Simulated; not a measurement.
**LaS: equation of state with RPBE+D3(BJ)+ATM**

The system is LaS.

```xyz
2
Lattice="0.0000 2.9270 2.9270 2.9270 0.0000 2.9270 2.9270 2.9270 0.0000" Properties=species:S:1:pos:R:3 pbc="T T T"
La    0.0000    0.0000    0.0000
S     2.9270    2.9270    2.9270
```

```json
{
 "Program": "unnamed code",
 "Task": "equation of state",
 "Functional": "RPBE",
 "Dispersion": "D3(BJ)+ATM",
 "Potentials or basis": "all-electron LAPW, point nuclei",
 "Basis error allowed": "0.001 eV/atom",
 "k mesh": "6 × 6 × 6",
 "Occupations": "fermi-dirac, width 0.15 eV",
 "Spin": "spin-orbit coupling, no magnetisation"
}
```

```
Equilibrium volume : outside the volumes run
```

Energy against volume, from the lowest point:
```
volume (Å³/atom)  energy (meV/atom)
          23.572               0.00
          24.074              50.94
          24.575             106.02
          25.077             164.65
          25.578             226.31
          26.080             290.54
          26.581             356.93
```

All runs of the series together: 45 s on 2 threads of AMD EPYC 9R45 96-Core Processor (Zen 5) (shared host).
